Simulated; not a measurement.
TiAs:

```
As Ti
1.0
     3.65000    0.00000    0.00000
    -1.82500    3.16099    0.00000
     0.00000    0.00000   12.30000
As Ti
4 4
Direct
  0.66667 0.33333 0.25000
  0.33333 0.66667 0.75000
  0.00000 0.00000 0.50000
  0.00000 0.00000 0.00000
  0.66667 0.33333 0.87500
  0.33333 0.66667 0.37500
  0.66667 0.33333 0.62500
  0.33333 0.66667 0.12500
```

Program: an electronic-structure code. Alike in all runs: task band structure; potentials or basis built-in PAW; no spin polarisation; cell as given; k mesh 8 × 8 × 3; cutoff (eV) 420; smearing fermi-dirac 0.05 eV.

Problem. Order these runs on this cell by their pressure, lowest first.
A. level PBEsol
B. level PBEsol+U; U Ti d U = 8 eV; hubbard projectors ortho-atomic (the default); double counting fll (the default)
C. level PBEsol+U; U Ti d U = 5 eV; hubbard projectors ortho-atomic (the default); double counting fll (the default)
D. level PBEsol+U; U Ti d U = 2 eV; hubbard projectors ortho-atomic (the default); double counting fll (the default)
E. level PBEsol+U; U Ti d U = 4 eV; hubbard projectors ortho-atomic (the default); double counting fll (the default)

Solution. A (-5.9 GPa), D (-4.1 GPa), E (-1.1 GPa), C (1.6 GPa), B (10.9 GPa).

Caveats: the PAW data sets come from PBE, with cores solved anew for the run's functional, which leaves a small shift of forces and pressure; U without spin polarisation on a metal has little footing (some runs); the U is typed as a test and isn't derived for this compound (some runs).

Wall times with 8 atoms in the input: PBEsol+U band structure (4 runs), 10 to 15 s each; PBEsol band structure, 12 s. They ran on 4 threads of Arm Neoverse V2. Launch command: `dft run input.yaml --threads 4 --pin off --max-ram 11264MiB --backend cpu --events-out ev --progress --plain --runs-dir out`. Each time covers all that its run computed. The hosts were shared, and the program was a development build.
